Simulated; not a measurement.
A plane-wave DFT run (scalar-relativistic PAW potentials unless the input names others): input and command.

```yaml
crystal:
  lattice:
    - [6.2159435729, 0.0, 0.0]
    - [0.0, 6.2159435729, 0.0]
    - [0.0, 0.0, 3.299730931]
  atoms:
    - { symbol: Nb, position: [0.0, 0.0, 0.0] }
    - { symbol: Nb, position: [0.5, 0.5, 0.0] }
    - { symbol: Nb, position: [0.8216991149, 0.3216991149, 0.5] }
    - { symbol: Nb, position: [0.6783008851, 0.8216991149, 0.5] }
    - { symbol: Nb, position: [0.3216991149, 0.1783008851, 0.5] }
    - { symbol: Nb, position: [0.1783008851, 0.6783008851, 0.5] }
    - { symbol: B, position: [0.6053866693, 0.1053866693, 0.0] }
    - { symbol: B, position: [0.8946133307, 0.6053866693, 0.0] }
    - { symbol: B, position: [0.1053866693, 0.3946133307, 0.0] }
    - { symbol: B, position: [0.3946133307, 0.8946133307, 0.0] }
basis:
  ecutwfc: 420
kpoints:
  mp_grid: { grid: [6, 6, 12] }
hamiltonian:
  xc: pbe
scf:
  occupations: { method: gaussian, width: 0.1 }
  n_extra_bands: 1
output:
  forces: true
  eigenvalues: true
  stress: true
```

```bash
dft run input.yaml --threads 1 --pin off --max-ram 2560MiB --backend cpu --events-out ev --progress --plain --runs-dir out
```

Abridged log:
```
Basis set: ecut = 420 eV, 2519 PW (Γ), exchange–correlation on 90×90×48 points (8 copies of the dense FFT grid, shifted against one another)
Bands: 46, of which v1, the nominal top of the filled ones, is band 45 counted from 1 (44 counted from 0)
Symmetry: 16 space group operations
k-points: 70 of 432
SCF iter   1: F=—  HF=-27943.966444 eV  |F-HF|=—  |Δ(HF+E_count)|=         —  Δρ=3.83e-3  dr2=2.60e-2  ethr=1.77e-3  ⟨swp⟩=4.3  Hψ=13312  notcnv=0
SCF iter   2: F=—  HF=-27943.960692 eV  |F-HF|=—  |Δ(HF+E_count)|=   5.75e-3  Δρ=2.06e-3  dr2=6.01e-3  ethr=2.89e-5  ⟨swp⟩=2.0  Hψ=5317  notcnv=0
SCF iter   3: F=—  HF=-27943.959515 eV  |F-HF|=—  |Δ(HF+E_count)|=   1.18e-3  Δρ=5.27e-4  dr2=5.62e-4  ethr=6.68e-6  ⟨swp⟩=2.0  Hψ=4551  notcnv=0
SCF iter   4: F=—  HF=-27943.959424 eV  |F-HF|=—  |Δ(HF+E_count)|=   9.10e-5  Δρ=1.69e-4  dr2=6.12e-5  ethr=6.24e-7  ⟨swp⟩=2.0  Hψ=4530  notcnv=0
SCF iter   5: F=—  HF=-27943.959408 eV  |F-HF|=—  |Δ(HF+E_count)|=   1.58e-5  Δρ=4.67e-5  dr2=1.97e-6  ethr=6.80e-8  ⟨swp⟩=2.0  Hψ=4569  notcnv=0
SCF iter   6: F=-27943.959408 eV  HF=-27943.959408 eV  |F-HF|=2.55e-8  |Δ(HF+E_count)|=   2.13e-7  Δρ=5.77e-6  dr2=4.66e-8  ethr=1.11e-10  ⟨swp⟩=3.0  Hψ=13220  notcnv=0
SCF 1 converged in 6 iterations: F = -27943.959408 eV  dr2 = 4.66e-8
SCF converged after 6 iterations
Free energy (F): -27943.959408 eV
Harris-Foulkes:  -27943.959408 eV  (|F-HF|=2.55e-8)
Internal energy: -27943.942294 eV  (E = F + TS)
E sigma→0 (E₀):  -27943.950851 eV
Entropy (-TS):   -0.017115 eV (-1.711 meV/atom)
Fermi energy:    17.556707 eV
--- Forces (eV/Å), atoms counted from 1 ---
  atom   1  Nb     0.00000000     0.00000000     0.00000000
  atom   2  Nb     0.00000000     0.00000000     0.00000000
  atom   3  Nb     0.00004830     0.00004830     0.00000000
  atom   4  Nb    -0.00004830     0.00004830     0.00000000
  atom   5  Nb     0.00004830    -0.00004830     0.00000000
  atom   6  Nb    -0.00004830    -0.00004830     0.00000000
  atom   7  B      0.00005869     0.00005869     0.00000000
  atom   8  B     -0.00005869     0.00005869     0.00000000
  atom   9  B      0.00005869    -0.00005869     0.00000000
  atom  10  B     -0.00005869    -0.00005869     0.00000000
--- Stress (GPa, compression-positive) ---
       -0.004964       0.000000       0.000000
        0.000000      -0.004964       0.000000
        0.000000       0.000000      -0.005652
  P = ⅓ Tr σ = -0.0052 GPa (-0.052 kbar)
```

Apart from outputs and the relaxation, which only the reference makes, the input differs from a reference run on usual settings in scf.n_extra_bands: not typed → 1. The reference, at the same geometry, ended its own course with pressure -0.01 GPa, largest force 0.000 eV/Å, no gap on the mesh. This run converged in 6 SCF iterations with an energy at zero smearing within 0.01 meV/atom of the reference's, pressure -0.01 GPa, largest force 0.000 eV/Å, no gap on the mesh.

The run took 34 s on 1 thread of Arm Neoverse V1 (shared host), peak memory 0.56 GiB.